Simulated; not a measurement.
**ZrPt3: frozen-core PAW against all-electron methods**

```
Zr Pt
1.0
     3.99000    0.01995    0.01995
     0.01995    3.99000    0.01995
     0.01995    0.01995    3.99000
Zr Pt
1 3
Direct
  0.00000 0.00000 0.00000
  0.00000 0.50000 0.50000
  0.50000 0.00000 0.50000
  0.50000 0.50000 0.00000
```

Atoms are numbered in the order listed.

Conventional cell: a = 5.614 Å, b = 5.614 Å, c = 6.980 Å, α = 90.00°, β = 90.00°, γ = 120.00°. Zr (atom 1) is surrounded by 12 Pt at 2.81 to 2.84 Å. Pt (atom 2) has 4 Zr at 2.81 to 2.84 Å and 8 Pt at 2.81 to 2.84 Å as nearest neighbours.

The geometry is COD entry 1522858, unchecked; take it as a test cell. The listed cell was then made from it by scaling, straining or moving an atom.

Spin–orbit coupling is left out, though it moves levels of the heavy atoms by tenths of an eV or more.

Levels of theory: DFT, LDA, PAW with the program's default frozen-core files, scalar-relativistic; DFT, LDA, all-electron PAW with datasets made for the crystal, scalar-relativistic; DFT, LDA, all-electron LAPW, scalar-relativistic.

For PAW: a Γ-centred 9×9×9 k mesh, Fermi–Dirac smearing of 0.08 eV, cutoff 420 eV, no spin polarisation; the PAW files were made with PBE, and the program remakes their frozen cores for this functional. The crystal-made all-electron datasets (AE datasets) take a cutoff of 260 eV at this cell. LAPW targets a basis error of 1 meV/atom. The runs share mesh, smearing and spin set-up. Plane-wave (PAW) pressures include the program's estimate of the Pulay term.

Stress and pressure are positive in compression.

The change that made this cell: equal xy, yz and zx engineering shear strains of +1 %.

Spin–orbit coupling is left out, which moves gradients at and beside heavy atoms by some per cent and at worst by a factor of two.

In a metal, gradients converge slowly with the k mesh: the values move by tens of per cent from one mesh to another, at times in sign, so only the comparison on one mesh counts.

| quantity | PAW | AE datasets | LAPW |
| --- | --- | --- | --- |
| pressure (GPa) | -3.48 | -3.46 | -3.46 |
| stress yz (GPa) | -1.32 | -1.32 | -1.32 |
| stress xz (GPa) | -1.32 | -1.32 | -1.32 |
| stress xy (GPa) | -1.32 | -1.32 | -1.32 |
| largest principal field gradient Vzz at Pt2 (10²¹ V/m²) | -8.29 | -8.28 | – |

PAW's pressure differs from the LAPW value by -0.02 GPa.

Timing: 3 timed runs behind this (inputs of 4 atoms) took 14 s to 5.2 min of wall time each, on one thread of Arm Neoverse V1. Launch command: `dft run input.yaml --threads 1 --pin off --max-ram 4096MiB --backend cpu --events-out ev --progress --plain --runs-dir out`. The hosts were shared, so the times are rough. The program was a development build.
